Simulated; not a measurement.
Take a crystal in which K has been replaced by Na on all its sites, with the cell rescaled by a rough guess (in some cases also distorted within its space group) and nothing relaxed:

```yaml
crystal:
  lattice:
    - [0.00000, 2.49500, 2.49500]
    - [2.49500, 0.00000, 2.49500]
    - [2.49500, 2.49500, 0.00000]
  atoms:
    - { symbol: Na, position: [0.00000, 0.00000, 0.00000] }
    - { symbol: H, position: [0.50000, 0.50000, 0.50000] }
```

Method: DFT PBE, scalar-relativistic, plane waves, PAW.

Plane waves to 420 eV, a k mesh through Γ of 8×8×8 on the computed 2-atom cell and Gaussian smearing (0.02 eV); no spin polarisation.

Will this cell want to expand or contract, and how hard?

The pressure is -1.9 GPa (positive in compression), so the cell would contract.

Is it a metal on this mesh?

No: the gap is 3.60 eV, the least direct gap 4.41 eV.

What is its energy against the elements in their standard states?

-0.187 eV/atom at this unrelaxed geometry, with the elements in the same functional.

Cost: 3 timed runs behind this took 0.98 to 4.1 s of wall time each, on one thread (processor not recorded). Among them: PBE single point, 0.98 s. The program was a development build.
